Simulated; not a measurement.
**Band table of EuMg₂Sb₂**

```
Eu Mg Sb
1.0
     4.69500    0.00000    0.00000
    -2.34750    4.06599    0.00000
     0.00000    0.00000    7.72400
Eu Mg Sb
1 2 2
Direct
  0.00000 0.00000 0.00000
  0.33333 0.66667 0.63080
  0.66667 0.33333 0.36920
  0.66667 0.33333 0.74710
  0.33333 0.66667 0.25290
```

Atom numbers follow the list: Eu1, Mg2, Mg3, Sb4, Sb5.

The cell is COD entry 7222675, as deposited and not checked against the literature; nothing was relaxed.

Semilocal functionals without a Hubbard term describe localised f shells poorly; where the shell is localised, the real material differs.

The magnetic state is the one reached from the start moments; no search over orders was made, so it needn't be the ground state.

No spin–orbit coupling, which matters for the heavy atoms here.

Level of theory: DFT, PBE, all-electron LAPW, scalar-relativistic.

Numerical set-up: a Γ-centred 7×7×4 k mesh, Fermi–Dirac smearing of 0.05 eV, basis error target 0.5 meV/atom, spin-polarised from start moments Eu1 7 μB, ending with a cell moment of 7.00 μB.

Path points, in fractions of the reciprocal vectors: Γ (0.000, 0.000, 0.000), M (0.500, 0.000, 0.000), K (0.333, 0.333, 0.000), A (0.000, 0.000, 0.500), L (0.500, 0.000, 0.500), H (0.333, 0.333, 0.500). Levels in eV from the Fermi level, spin up; bands 33 to 58, counted from the lowest band of the run. The gap is zero.

```
# k(1/Å) point b33 b34 b35 b36 b37 b38 b39 b40 b41 b42 b43 b44 b45 b46 b47 b48 b49 b50 b51 b52 b53 b54 b55 b56 b57 b58
0.000 Γ -20.34 -20.29 -20.29 -10.30 -9.31 -4.74 -1.96 -1.96 -1.06 -1.06 -1.02 -0.36 -0.31 -0.31 -0.26 -0.04 0.01 0.01 0.85 0.93 1.22 1.49 1.49 2.14 2.14 3.20
0.097 - -20.34 -20.29 -20.29 -10.28 -9.30 -4.71 -2.12 -1.98 -1.29 -1.10 -1.04 -0.36 -0.31 -0.31 -0.26 -0.11 -0.06 -0.03 0.95 1.02 1.37 1.60 1.68 2.13 2.18 3.15
0.193 - -20.34 -20.30 -20.29 -10.20 -9.28 -4.60 -2.49 -2.02 -1.83 -1.23 -1.15 -0.34 -0.31 -0.31 -0.27 -0.21 -0.13 -0.11 0.96 1.12 1.75 1.82 2.02 2.19 2.54 3.17
0.290 - -20.34 -20.31 -20.29 -10.08 -9.25 -4.43 -2.96 -2.40 -2.08 -1.40 -1.33 -0.34 -0.31 -0.31 -0.27 -0.26 -0.19 -0.17 0.75 1.26 1.98 2.24 2.27 2.48 2.95 3.66
0.386 - -20.34 -20.32 -20.29 -9.93 -9.21 -4.22 -3.47 -2.87 -2.16 -1.58 -1.57 -0.33 -0.31 -0.31 -0.28 -0.28 -0.23 -0.21 0.48 1.45 2.13 2.49 2.52 2.88 3.49 3.67
0.483 - -20.34 -20.33 -20.30 -9.75 -9.18 -4.01 -3.95 -3.18 -2.22 -1.84 -1.75 -0.33 -0.31 -0.31 -0.29 -0.29 -0.26 -0.22 0.23 1.63 2.34 2.50 2.65 3.26 3.34 4.24
0.579 - -20.35 -20.33 -20.30 -9.58 -9.17 -4.36 -3.89 -3.25 -2.28 -2.12 -1.88 -0.33 -0.32 -0.31 -0.30 -0.29 -0.27 -0.23 0.05 1.77 2.24 2.61 2.85 3.30 3.55 4.21
0.676 - -20.35 -20.33 -20.30 -9.42 -9.19 -4.62 -3.93 -3.07 -2.40 -2.31 -1.96 -0.33 -0.32 -0.31 -0.30 -0.30 -0.27 -0.23 -0.08 1.76 2.10 2.92 3.08 3.28 3.64 3.94
0.773 M -20.36 -20.33 -20.30 -9.34 -9.22 -4.71 -3.95 -2.90 -2.58 -2.33 -1.99 -0.32 -0.32 -0.31 -0.30 -0.30 -0.26 -0.23 -0.13 1.71 2.10 3.14 3.18 3.27 3.50 3.91
0.828 - -20.35 -20.32 -20.30 -9.34 -9.22 -4.70 -3.96 -2.89 -2.59 -2.39 -2.00 -0.33 -0.32 -0.31 -0.30 -0.30 -0.27 -0.26 0.00 1.71 2.12 3.07 3.14 3.25 3.57 3.86
0.884 - -20.35 -20.32 -20.30 -9.33 -9.21 -4.67 -3.97 -2.88 -2.68 -2.48 -2.05 -0.33 -0.32 -0.31 -0.30 -0.30 -0.28 -0.27 0.27 1.70 2.14 2.83 3.13 3.29 3.63 3.79
0.940 - -20.35 -20.32 -20.31 -9.32 -9.20 -4.61 -3.99 -2.91 -2.85 -2.49 -2.12 -0.33 -0.32 -0.31 -0.31 -0.30 -0.29 -0.27 0.62 1.67 2.18 2.60 3.09 3.32 3.67 3.81
0.996 - -20.35 -20.32 -20.31 -9.30 -9.19 -4.54 -4.02 -3.17 -2.81 -2.48 -2.19 -0.33 -0.32 -0.31 -0.30 -0.30 -0.29 -0.27 0.99 1.62 2.20 2.43 2.99 3.27 3.80 3.97
1.051 - -20.35 -20.32 -20.32 -9.27 -9.18 -4.45 -4.06 -3.43 -2.76 -2.46 -2.27 -0.33 -0.32 -0.31 -0.30 -0.30 -0.29 -0.27 1.29 1.60 2.22 2.33 2.85 3.13 4.03 4.23
1.107 - -20.34 -20.32 -20.32 -9.25 -9.18 -4.34 -4.09 -3.67 -2.69 -2.47 -2.34 -0.34 -0.32 -0.31 -0.30 -0.30 -0.30 -0.27 1.32 1.83 2.24 2.30 2.70 2.94 4.33 4.55
1.163 - -20.34 -20.33 -20.32 -9.22 -9.18 -4.23 -4.12 -3.85 -2.62 -2.49 -2.39 -0.34 -0.32 -0.31 -0.30 -0.30 -0.30 -0.27 1.26 2.14 2.26 2.31 2.56 2.74 4.66 4.89
1.219 K -20.33 -20.33 -20.32 -9.20 -9.20 -4.15 -4.15 -3.94 -2.54 -2.54 -2.41 -0.34 -0.32 -0.32 -0.30 -0.30 -0.30 -0.27 1.23 2.28 2.28 2.45 2.45 2.57 4.83 5.16
1.330 - -20.34 -20.32 -20.32 -9.28 -9.16 -4.22 -4.15 -3.72 -2.73 -2.47 -2.28 -0.34 -0.32 -0.31 -0.30 -0.30 -0.30 -0.27 1.34 2.04 2.09 2.34 2.52 3.00 4.47 4.84
1.442 - -20.34 -20.33 -20.31 -9.42 -9.15 -4.16 -4.05 -3.50 -2.90 -2.39 -2.03 -0.33 -0.32 -0.31 -0.30 -0.30 -0.29 -0.26 1.46 1.85 1.89 2.27 2.76 3.21 4.01 4.46
1.553 - -20.34 -20.33 -20.31 -9.61 -9.16 -3.99 -3.83 -3.52 -2.75 -2.23 -1.76 -0.33 -0.32 -0.30 -0.30 -0.29 -0.29 -0.25 1.22 1.63 2.11 2.29 3.04 3.09 3.71 3.96
1.665 - -20.33 -20.33 -20.30 -9.82 -9.19 -4.08 -3.51 -3.27 -2.46 -2.00 -1.49 -0.32 -0.32 -0.30 -0.28 -0.28 -0.28 -0.22 1.04 1.46 1.90 2.33 2.99 3.24 3.57 3.73
1.776 - -20.34 -20.31 -20.29 -10.02 -9.23 -4.34 -3.08 -2.70 -2.20 -1.69 -1.27 -0.33 -0.32 -0.30 -0.27 -0.26 -0.25 -0.16 0.99 1.36 1.66 2.14 2.49 3.12 3.20 3.67
1.888 - -20.34 -20.30 -20.29 -10.17 -9.27 -4.56 -2.60 -2.10 -1.97 -1.38 -1.12 -0.34 -0.31 -0.31 -0.27 -0.21 -0.21 -0.09 1.01 1.27 1.48 1.97 2.03 2.60 2.63 3.17
1.999 - -20.34 -20.29 -20.29 -10.27 -9.30 -4.70 -2.16 -1.99 -1.36 -1.13 -1.04 -0.35 -0.31 -0.31 -0.26 -0.12 -0.10 -0.03 0.96 1.06 1.36 1.66 1.74 2.13 2.20 3.15
2.111 Γ -20.34 -20.29 -20.29 -10.30 -9.31 -4.74 -1.96 -1.96 -1.06 -1.06 -1.02 -0.36 -0.31 -0.31 -0.26 -0.04 0.01 0.01 0.85 0.93 1.22 1.49 1.49 2.14 2.14 3.20
2.162 - -20.34 -20.29 -20.29 -10.30 -9.32 -4.72 -1.96 -1.96 -1.08 -1.07 -1.07 -0.37 -0.31 -0.31 -0.26 -0.09 0.00 0.00 0.85 1.02 1.26 1.49 1.49 2.17 2.17 3.23
2.213 - -20.34 -20.29 -20.29 -10.27 -9.36 -4.64 -1.94 -1.94 -1.28 -1.10 -1.10 -0.37 -0.31 -0.31 -0.26 -0.16 -0.02 -0.02 0.83 1.22 1.40 1.47 1.47 2.24 2.24 3.31
2.263 - -20.34 -20.29 -20.29 -10.24 -9.42 -4.51 -1.91 -1.91 -1.56 -1.15 -1.15 -0.37 -0.31 -0.31 -0.26 -0.21 -0.05 -0.05 0.79 1.33 1.45 1.45 1.73 2.36 2.36 3.42
2.314 - -20.34 -20.29 -20.29 -10.19 -9.49 -4.34 -1.88 -1.87 -1.87 -1.21 -1.21 -0.37 -0.31 -0.31 -0.26 -0.24 -0.08 -0.08 0.75 1.41 1.42 1.42 2.10 2.52 2.52 3.56
2.365 - -20.34 -20.29 -20.29 -10.13 -9.57 -4.13 -2.22 -1.82 -1.82 -1.28 -1.28 -0.37 -0.31 -0.31 -0.26 -0.25 -0.10 -0.10 0.72 1.39 1.39 1.49 2.47 2.72 2.72 3.68
2.416 - -20.34 -20.29 -20.29 -10.07 -9.66 -3.90 -2.55 -1.76 -1.76 -1.35 -1.35 -0.37 -0.31 -0.31 -0.26 -0.26 -0.12 -0.12 0.70 1.36 1.36 1.56 2.77 2.94 2.94 3.73
2.467 - -20.34 -20.29 -20.29 -10.00 -9.74 -3.66 -2.85 -1.71 -1.71 -1.41 -1.41 -0.37 -0.31 -0.31 -0.26 -0.26 -0.13 -0.13 0.69 1.34 1.34 1.60 2.97 3.15 3.15 3.69
2.518 A -20.34 -20.29 -20.29 -9.96 -9.79 -3.52 -3.00 -1.69 -1.69 -1.44 -1.44 -0.37 -0.31 -0.31 -0.26 -0.26 -0.14 -0.14 0.68 1.34 1.34 1.62 3.04 3.27 3.27 3.62
2.614 - -20.34 -20.29 -20.29 -9.95 -9.76 -3.55 -3.00 -1.79 -1.73 -1.59 -1.45 -0.36 -0.31 -0.31 -0.26 -0.26 -0.19 -0.15 0.88 1.31 1.44 1.80 2.83 3.07 3.07 3.58
2.711 - -20.34 -20.30 -20.29 -9.90 -9.70 -3.63 -3.05 -2.05 -1.84 -1.84 -1.49 -0.35 -0.31 -0.31 -0.27 -0.26 -0.24 -0.18 0.93 1.70 1.70 1.99 2.37 2.85 3.02 3.41
2.807 - -20.34 -20.31 -20.29 -9.82 -9.60 -3.77 -3.28 -2.22 -2.06 -2.00 -1.53 -0.35 -0.31 -0.31 -0.27 -0.27 -0.26 -0.19 0.81 1.79 2.03 2.12 2.32 2.69 2.73 3.66
2.904 - -20.34 -20.32 -20.29 -9.73 -9.47 -3.95 -3.67 -2.25 -2.17 -2.17 -1.58 -0.35 -0.31 -0.30 -0.29 -0.28 -0.27 -0.19 0.62 1.59 1.89 2.30 2.35 2.60 2.85 4.26
3.001 - -20.34 -20.33 -20.30 -9.62 -9.34 -4.16 -4.06 -2.40 -2.32 -2.02 -1.62 -0.35 -0.31 -0.30 -0.29 -0.28 -0.28 -0.19 0.43 1.49 1.59 2.00 2.47 2.71 3.22 4.64
3.097 - -20.35 -20.33 -20.30 -9.52 -9.23 -4.43 -4.31 -2.51 -2.44 -1.85 -1.66 -0.36 -0.32 -0.30 -0.30 -0.29 -0.27 -0.18 0.28 1.28 1.44 1.87 2.44 2.93 3.39 4.53
3.194 - -20.35 -20.33 -20.30 -9.45 -9.14 -4.64 -4.45 -2.58 -2.52 -1.72 -1.68 -0.36 -0.32 -0.30 -0.30 -0.29 -0.26 -0.17 0.17 1.07 1.41 1.86 2.41 3.10 3.31 4.60
3.290 L -20.36 -20.33 -20.30 -9.43 -9.12 -4.72 -4.49 -2.60 -2.54 -1.69 -1.67 -0.36 -0.32 -0.30 -0.30 -0.29 -0.24 -0.17 0.13 1.00 1.39 1.88 2.40 3.17 3.23 4.71
3.346 - -20.35 -20.33 -20.30 -9.42 -9.12 -4.71 -4.49 -2.60 -2.58 -1.75 -1.68 -0.35 -0.32 -0.30 -0.30 -0.29 -0.25 -0.20 0.20 1.05 1.46 1.84 2.46 3.17 3.20 4.70
3.402 - -20.35 -20.32 -20.30 -9.41 -9.12 -4.67 -4.47 -2.68 -2.61 -1.92 -1.71 -0.35 -0.32 -0.30 -0.30 -0.29 -0.25 -0.24 0.33 1.18 1.67 1.78 2.63 3.12 3.20 4.67
3.458 - -20.35 -20.32 -20.31 -9.38 -9.12 -4.62 -4.44 -2.83 -2.64 -2.10 -1.76 -0.34 -0.32 -0.30 -0.30 -0.29 -0.27 -0.25 0.47 1.33 1.77 1.98 2.86 3.01 3.23 4.62
3.513 - -20.35 -20.32 -20.31 -9.35 -9.13 -4.55 -4.41 -2.99 -2.74 -2.22 -1.82 -0.33 -0.32 -0.30 -0.30 -0.28 -0.28 -0.26 0.62 1.37 1.92 2.33 2.88 3.12 3.27 4.54
3.569 - -20.35 -20.32 -20.32 -9.31 -9.14 -4.47 -4.37 -3.14 -2.92 -2.24 -1.89 -0.33 -0.32 -0.30 -0.30 -0.29 -0.28 -0.26 0.77 1.33 2.19 2.55 2.91 3.31 3.40 4.42
3.625 - -20.34 -20.32 -20.32 -9.27 -9.15 -4.39 -4.34 -3.27 -3.11 -2.21 -1.96 -0.32 -0.32 -0.31 -0.31 -0.29 -0.28 -0.27 0.92 1.27 2.46 2.47 3.24 3.33 3.66 4.27
3.681 - -20.34 -20.33 -20.32 -9.23 -9.17 -4.33 -4.32 -3.35 -3.25 -2.16 -2.03 -0.32 -0.32 -0.31 -0.31 -0.29 -0.28 -0.27 1.06 1.20 2.35 2.68 3.39 3.51 3.85 4.11
3.736 H -20.33 -20.33 -20.32 -9.20 -9.20 -4.31 -4.31 -3.38 -3.30 -2.10 -2.10 -0.32 -0.32 -0.32 -0.31 -0.29 -0.29 -0.27 1.14 1.14 2.30 2.74 3.52 3.52 3.99 3.99
3.848 - -20.34 -20.32 -20.32 -9.28 -9.16 -4.36 -4.31 -3.28 -3.13 -2.20 -1.99 -0.32 -0.32 -0.31 -0.31 -0.29 -0.28 -0.27 1.05 1.13 2.46 2.64 3.07 3.56 3.72 4.26
3.959 - -20.34 -20.33 -20.31 -9.39 -9.18 -4.36 -4.29 -3.04 -2.78 -2.26 -1.94 -0.33 -0.32 -0.30 -0.30 -0.30 -0.27 -0.27 1.01 1.06 2.34 2.56 3.00 3.21 3.57 3.93
4.071 - -20.34 -20.33 -20.31 -9.52 -9.27 -4.19 -4.19 -2.72 -2.40 -2.27 -2.00 -0.33 -0.32 -0.30 -0.30 -0.29 -0.27 -0.26 1.04 1.10 1.97 2.53 2.75 3.18 3.35 3.74
4.182 - -20.33 -20.33 -20.30 -9.65 -9.40 -4.02 -3.85 -2.38 -2.20 -2.15 -2.03 -0.34 -0.31 -0.30 -0.29 -0.28 -0.26 -0.26 1.15 1.26 1.74 2.36 2.60 3.03 3.22 3.56
4.294 - -20.34 -20.31 -20.29 -9.78 -9.54 -3.83 -3.42 -2.23 -2.16 -1.96 -1.81 -0.34 -0.31 -0.30 -0.28 -0.27 -0.25 -0.25 1.31 1.31 1.82 2.08 2.63 2.87 2.98 3.56
4.406 - -20.34 -20.30 -20.29 -9.88 -9.67 -3.66 -3.09 -2.12 -1.99 -1.68 -1.66 -0.35 -0.31 -0.31 -0.27 -0.26 -0.24 -0.21 1.18 1.34 2.00 2.08 2.27 2.77 2.97 3.70
4.517 - -20.34 -20.29 -20.29 -9.94 -9.76 -3.56 -3.01 -1.80 -1.78 -1.59 -1.48 -0.36 -0.31 -0.31 -0.26 -0.26 -0.20 -0.16 0.94 1.28 1.51 1.84 2.80 2.92 3.11 3.67
4.629 A -20.34 -20.29 -20.29 -9.96 -9.79 -3.52 -3.00 -1.69 -1.69 -1.44 -1.44 -0.37 -0.31 -0.31 -0.26 -0.26 -0.14 -0.14 0.68 1.34 1.34 1.62 3.04 3.27 3.27 3.62
```

Timing: the run behind this (5 atoms in its input) took 98 s of wall time on 2 threads (processor not recorded). The program was a development build.
